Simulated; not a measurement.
⁹¹Zr NMR of the central transition in ZrTiO₄

Cell: a computed structure from the Materials Project (it need not be an observed phase).

```xyz
24
Lattice="4.8530 0.0000 0.0000 -0.0093 5.6644 0.0000 -0.3075 -0.0599 10.1859" Properties=species:S:1:pos:R:3 pbc="T T T"
Zr   -0.2553    3.9105    8.8987
Zr    4.7752    1.6922    1.2015
Zr    4.7228    3.9103    3.8373
Zr    2.2662    1.0392    3.8994
Ti    4.6538    1.7097    6.4212
Ti    2.1573    0.9591    8.8577
Ti    2.3870    4.6546    1.2599
Ti    2.2415    4.5484    6.3874
O     1.1200    3.4863    0.4511
O     1.0369    3.4016    5.5599
O     0.9299    2.2450    2.9424
O     0.8814    2.0926    8.0402
O     1.2419    4.9894    7.9837
O     1.2130    5.0780    2.7942
O     1.0188    0.5496    5.5474
O     1.3770    0.6038    0.2405
O     3.2490    4.9855    4.8002
O     3.2297    5.0658    9.9010
O     3.3897    0.6125    7.2783
O     3.4495    0.5219    2.2312
O     3.5504    3.4327    2.0993
O     3.7171    2.1680    4.7872
O     3.3953    2.1641    9.6599
O     3.5404    3.4342    7.1515
```

Sites (sets of like atoms) are named by element and the number of their first atom in this list.

The numbers come from a DFT calculation (r2SCAN, plane waves and PAW, scalar-relativistic, 500 eV cutoff, Γ-centred 4×4×2 k-points, Fermi–Dirac smearing 0.02 eV).

⁹¹Zr has I = 5/2 and Q = -176.0 mb (Pyykkö 2018); at 23.5 T its Larmor frequency is ν₀ = 93.4 MHz. Only the quadrupole interaction is simulated: positions count from each site's isotropic chemical shift, and shift anisotropy, dipolar and J coupling are left out.

Question: What does the ⁹¹Zr spectrum (static powder) show for each site?

Answer: 

```tsv
site	first shell	C_Q (MHz)	η	P_Q (MHz)	δ_QIS (ppm)	breadth (kHz)
Zr1	6 O at 2.05–2.31 Å	-42.1	0.32	42.8	-1260	761
Zr2	6 O at 2.05–2.31 Å	-37.9	0.75	41.3	-1174	809
Zr3	6 O at 2.06–2.22 Å	41.3	0.46	42.7	-1256	806
Zr4	6 O at 2.04–2.23 Å	33.2	0.53	34.7	-828	544
```

δ_QIS = −(ν_Q²/30ν₀²)[I(I+1) − 3/4](1 + η²/3) × 10⁶ ppm with ν_Q = 3|C_Q|/[2I(2I−1)]; it falls as 1/B₀² in ppm, and the breadth as 1/B₀ in kHz.

At this cell the r2SCAN pressure is -7 GPa, so with r2SCAN the cell would shrink if it were relaxed. The entry's cell may itself be off. Without spin–orbit coupling (the program notes it for Zr) the gradients can shift by some per cent, and by up to a factor of two, as the program warns.

Cost: the run behind this (24 atoms in its input) took 3.8 min of wall time on one thread of Arm Neoverse V1. Launch command: `dft run input.yaml --threads 1 --pin off --max-ram 2560MiB --backend cpu --events-out ev --progress --plain --runs-dir out`. The host was shared, and the program was a development build.
